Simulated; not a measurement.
**ZnGeAs2: the effect of functional**

ZnGeAs2:

```xyz
8
Lattice="-2.8350 2.8350 5.5750 2.8350 -2.8350 5.5750 2.8350 2.8350 -5.5750" Properties=species:S:1:pos:R:3 pbc="T T T"
As    1.4175   -1.3381    4.1813
As    1.3381    1.4175    6.9688
As    1.4175    4.1731   -1.3937
As    1.4969    1.4175    1.3938
Ge    2.8350    0.0000    2.7875
Ge    0.0000    0.0000    5.5750
Zn    0.0000    2.8350    2.7875
Zn    0.0000    0.0000    0.0000
```

Alike in all runs:

- Program: an electronic-structure code
- Task: band structure
- Potentials or basis: built-in PAW
- k mesh: 7 × 7 × 7
- Occupations: fermi-dirac, width 0.05 eV
- Spin: no spin polarisation

```csv
functional,cutoff,gap on the mesh (eV),pressure (GPa),largest force (eV/Å)
LDA,420 eV (not typed: the program's choice for these potentials),?,?,?
PBEsol,420 eV (not typed: the program's choice for these potentials),0.27,0.5,0.87
r2SCAN,500 eV (not typed: the program's choice for these potentials),0.77,0.9,0.79
```

Question: What does the run with functional LDA give?

Answer: gap on the mesh 0.13 eV; pressure -1.6 GPa; largest force 0.88 eV/Å.

Caveats: the PAW data sets come from PBE, with cores solved anew for the run's functional, which leaves a small shift of forces and pressure.

Wall times with 8 atoms in the input: PBEsol band structure, 9.5 s; LDA band structure, 15 s; r2SCAN band structure, 18 s. They ran on 4 threads of AMD EPYC 9R45 (Zen 5). This isn't a like-for-like benchmark. The hosts were shared with other jobs. The program was a development build.
